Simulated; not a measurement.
Structures of HfSi$_{2}$: which is lowest?

Plane-wave DFT with scalar-relativistic PAW potentials, cutoff 420 eV, Γ-centred meshes chosen by cell and gap, Gaussian smearing with energies taken to zero width. Every cell was relaxed (cell and atoms) in a run of its own, within the symmetry of its start. Functional: PBEsol.

Relaxed structures (starts from databases or built by putting these elements on another compound's sites):
A. P6_422, 9 atoms in the computed cell, a = 4.902 Å, c = 6.815 Å; sites (symmetry × multiplicity) Hf 222 × 3, Si ..2 × 6; start: built
B. Cmcm, 6 atoms in the computed cell, a = 3.650 Å, b = 14.345 Å, c = 3.636 Å; sites (symmetry × multiplicity) Hf m2m × 4, Si m2m × 4 + m2m × 4; start: database

Question: Rank them by energy. Could pressure change the order?

Answer:
| structure | group | E − E(lowest) (meV/atom) | V (Å³/atom) | gap on mesh (eV) |
| --- | --- | --- | --- | --- |
| B | Cmcm | 0.0 | 15.87 | 0.00 |
| A | P6_422 | 67 | 15.76 | 0.00 |

B is lowest, 67 meV/atom under A. The two lowest differ in volume by under 3 %, too little for a first-order estimate of what pressure does to that pair (other pairs aren't weighed here); with rigid cells even 3 % in favour of the higher one would need about 23 GPa. Other structures may lie lower than all of these, and vibrations aren't counted.

Spin-orbit coupling is left out, which matters for the bands of heavy elements.

Of two timed runs behind this (PBEsol cell relaxation; inputs of 6 to 9 atoms), the shorter took 69 s of wall time and the longer 12 min, on 1 to 2 threads of Intel Xeon 6975P-C (Granite Rapids) or Intel Xeon at 2.5 GHz (Skylake/Cascade Lake). Launch command of the longer: `dft run input.yaml --threads 1 --pin off --max-ram 2560MiB --backend cpu --events-out ev --progress --plain --runs-dir out`. The hosts were shared, and the program was a development build.
